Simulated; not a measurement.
**Strain and the gap of Y2CI2 (P-3m1)**

Y2CI2 (P-3m1) from a database structure, relaxed with r2SCAN+rVV10 in a plane-wave code. The symmetry is P-3m1 (No. 164, trigonal); a = 3.858 Å, c = 10.470 Å in the conventional setting, 26.99 Å³ an atom. Y has 3 C at 2.58 Å and 3 I at 3.10 Å; C has 6 Y at 2.58 Å; I has 3 Y at 3.10 Å.

The axes x, y and z are those of this cell:
```xyz
5
Lattice="3.8575 0.0000 0.0000 -1.9288 3.3407 0.0000 0.0000 0.0000 10.4702" Properties=species:S:1:pos:R:3 pbc="T T T"
Y     0.0000    2.2272    1.3096
Y     1.9288    1.1136    9.1607
C     0.0000    0.0000    0.0000
I     0.0000    2.2272    7.0071
I     1.9288    1.1136    3.4631
```

Unstrained: With PBE the valence top lies at Γ and the conduction bottom at M, 0.459 eV higher; the smallest vertical gap, at M, is 0.860 eV. r2SCAN gives an indirect gap of 0.789 eV, from Γ to M; the least direct gap is 1.175 eV at M. HSE06 gives an indirect gap of 1.151 eV, from Γ to M; the least direct gap is 1.603 eV at M. Meshes: PBE 12×12×4, r2SCAN 12×12×4, HSE06 6×6×2. Strains are changes of length per length, and xy shears are angles. After each strain the atoms were relaxed again with r2SCAN+rVV10 in this cell and within any symmetry left, so distortions that break it or need a larger cell weren't tested; points keep the names that they have in the unstrained zone. The values are computed, spin-unpolarised, and not measurements.

Changes of the least gap in eV (an overlap counts as a negative gap):
```json
{"strain": "biaxial +0.73 % in x and y, z held", "volume change (%)": "+1.5", "space group": "P-3m1", "PBE": "+0.064", "r2SCAN": "+0.064", "HSE06": "+0.066"}
{"strain": "xy shear, engineering strain (angle) -3.98 %", "volume change (%)": "0.0", "space group": "P-1", "PBE": "-0.116", "r2SCAN": "-0.119", "HSE06": "-0.115"}
{"strain": "uniaxial -1.18 % along y", "volume change (%)": "-1.2", "space group": "C2/m", "PBE": "-0.091", "r2SCAN": "-0.092", "HSE06": "-0.093"}
```

Biaxial +0.73 % in x and y, z held. HSE06: the gap goes from 1.151 to 1.217 eV (+0.066 eV). Stress change with PBE, compression positive: xx -1.03, yy -1.03, zz -0.16 GPa.

Xy shear, engineering strain (angle) -3.98 %. HSE06: the gap goes from 1.151 to 1.036 eV (-0.115 eV). Stress change with PBE, compression positive: xx +0.10, yy +0.14, zz -0.02, xy +1.60 GPa.

Uniaxial -1.18 % along y, other directions held. HSE06: the gap goes from 1.151 to 1.058 eV (-0.093 eV). Stress change with PBE, compression positive: xx +0.39, yy +1.40, zz +0.12 GPa.

Spin-orbit coupling is left out, which matters wherever the heavy atoms make up the band edges.

The meshes of the hybrids are coarse, so their gaps aren't converged to the digits shown.

Wall times with 5 atoms in the input: PBE single point (4 runs), 5.7 to 27 s each; r2SCAN single point (4 runs), 12 to 47 s each; HSE06 single point (4 runs), 1.7 to 2.9 min each. They ran on 4 threads of Arm Neoverse V1. Launch command: `dft run input.yaml --threads 4 --pin off --max-ram 4608MiB --backend cpu --events-out ev --progress --plain --runs-dir out`. Each time covers all that its run computed. The hosts were shared, and the program was a development build.
